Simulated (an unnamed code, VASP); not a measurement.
**CuAu: VASP beside the unnamed code**

```
CELL_PARAMETERS angstrom
2.87127 0.00000 0.00000
0.00000 2.87127 0.00000
0.00000 0.00000 3.64045
ATOMIC_POSITIONS crystal
Cu 0.50000 0.50000 0.50000
Au 0.00000 0.00000 0.00000
```

Alike in both runs: functional PBE; k mesh 16 × 16 × 12; occupations gaussian, width 0.1 eV; no spin polarisation.

The unnamed code relaxed the structure, and its values are those at the end. VASP's run is a single point on that final structure, the one shown.

|  | VASP | unnamed code |
| --- | --- | --- |
| version | VASP 6.6.1 | unnamed code |
| potentials or method | VASP PAW PBE potentials, release 64 (Cu, Au) | scalar-relativistic, plane waves, PAW |
| plane-wave cutoff (eV) | 520 | 420 |
| valence electrons in the cell | 22 | 38 |

```csv
,VASP,unnamed code,unnamed code less VASP
gap on the k mesh at the Fermi level (eV),none,none,-
pressure (GPa),0.1,0.0,-0.10
```

A gap of «none» marks a metal or a gap that the smearing closes. The two sets of potentials don't hold the same shells in valence.

Spin-orbit coupling is left out, which matters for the levels of Au.
